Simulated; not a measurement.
Runs of the program on CrN. The structure is cubic, space group F-43m (No. 216). The conventional cell has a = 4.400 Å, b = 4.400 Å, c = 4.400 Å, α = 90.00°, β = 90.00°, γ = 90.00°. Cr (site symmetry -43m) is surrounded by 4 N at 1.91 Å. Around N (site symmetry -43m) lie 4 Cr at 1.91 Å. The cell comes from a database or a generator and needn't be the stable form of this composition.

| task | level | U | cell | cutoff (eV) | smearing | broadening | hubbard projectors | double counting | points for each segment of the path | gap on the mesh (eV) | pressure (GPa) | moment (μB) | relaxed volume (Å³/atom) |
| --- | --- | --- | --- | --- | --- | --- | --- | --- | --- | --- | --- | --- | --- |
| optical spectrum | LDA+U | Cr d U = 1.5 eV | as given | 420 | tetrahedron | 0.2 eV | ortho-atomic (the default) | fll (the default) | - | none | - | 2.14 | - |
| relaxation of cell and atoms | PBEsol+U | Cr d U = 6 eV | relaxed | 420 | fermi-dirac 0.05 eV | - | ortho-atomic (the default) | fll (the default) | - | none | 0.0 | 3.00 | (b) |
| band structure | r2SCAN | - | as given | 500 | fermi-dirac 0.05 eV | - | - | - | 14 | none | (a) | 2.14 | - |
| relaxation of cell and atoms | PBEsol+U | Cr d U = 5 eV | relaxed | 420 | fermi-dirac 0.05 eV | - | ortho-atomic (the default) | fll (the default) | - | none | 0.0 | 3.00 | 11.85 |
| single point | LDA | - | as given | 420 | gaussian 0.1 eV | - | - | - | - | none | -17.9 | 1.67 | - |
| relaxation of cell and atoms | PBEsol+U | Cr d U = 1 eV | relaxed | 420 | fermi-dirac 0.05 eV | - | ortho-atomic (the default) | fll (the default) | - | none | 0.0 | 2.05 | 10.36 |
| band structure | LDA | - | as given | 420 | fermi-dirac 0.05 eV | - | - | - | 14 | none | -18.0 | 1.67 | - |

Alike in all rows: potentials or basis built-in PAW; spin collinear, ferromagnetic start; k mesh 10 × 10 × 10.

Q: Fill in the values left out.

A: (a) -1.3; (b) 12.09.

Caveats: a cell with one magnetic atom can't hold antiferromagnetic order, which such compounds often take; the PAW data sets come from PBE, with cores solved anew for the run's functional, which leaves a small shift of forces and pressure; the magnetic or orbital state may not be the lowest (some runs); the plane-wave basis is chosen anew once the cell has moved, so the energies of steps on either side of that aren't comparable (some runs); so large a pressure means that the cell lies far from this level's equilibrium, or that cutoff or potentials fall short (some runs).

A k mesh can miss the band edges.

A gap of «none» marks a metal or a gap under the smearing width.

Not every run made on this cell is shown here.

Timing: 7 timed runs behind this (inputs of 2 atoms) took 2.3 to 34 s of wall time each (median 11 s), on 2 threads of various Arm Neoverse and Intel Xeon processors. For example: LDA single point, 2.3 s; LDA band structure, 7.2 s; r2SCAN band structure, 11 s; PBEsol+U cell relaxation (3 runs), 21 to 34 s each. Launch command: `dft run input.yaml --threads 2 --pin off --max-ram 5632MiB --backend cpu --events-out ev --progress --plain --runs-dir out`. Each time covers all that its run computed. The hosts were shared, so the times are rough. The program was a development build.
